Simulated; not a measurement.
## Si: the effect of dispersion

Crystal: Si.

```
Si
1.0
     0.00000    2.72185    2.72185
     2.72185    0.00000    2.72185
     2.72185    2.72185    0.00000
Si
2
Cartesian
  2.7219 2.7219 2.7219
  4.0828 4.0828 4.0828
```

Alike in all runs:

- Program: an electronic-structure code
- Task: relaxation of cell and atoms
- Functional: revPBE
- Potentials or basis: built-in PAW
- Cutoff: 420 eV
- Density cutoff: 1680 eV
- k mesh: 8 × 8 × 8
- Occupations: fermi-dirac, width 0.05 eV
- Spin: no spin polarisation

Each run relaxes the cell or the atoms first.

Problem. One run gave: gap on the mesh 0.71 eV; relaxed volume 20.72 Å³/atom. Which dispersion did it use?
A. D3(BJ)
B. D4
C. none

Solution. C.

| dispersion | gap on the mesh (eV) | relaxed volume (Å³/atom) |
| --- | --- | --- |
| none | 0.71 | 20.72 |
| D3(BJ) | 0.62 | 19.62 |
| D4 | 0.62 | 19.62 |

Caveats: the potentials were made for another functional, which shifts forces and pressure; the plane-wave basis is chosen anew once the cell has moved, so the energies of steps on either side of that aren't comparable; the PAW data sets come from PBE, with cores solved anew for the run's functional, which leaves a small shift of forces and pressure.

A k mesh can miss the band edges.

A gap of «none» marks a metal or a gap under the smearing width.

Not every run made on this cell is shown here.

Wall-clock times with 2 atoms in the input: revPBE+D3(BJ) cell relaxation, 1.1 s; revPBE cell relaxation, 1.2 s; revPBE+D4 cell relaxation, 1.5 s. They ran on 2 threads of Intel Xeon 6975P-C (Granite Rapids). Each time covers all that its run computed. The hosts were shared, and the program was a development build.
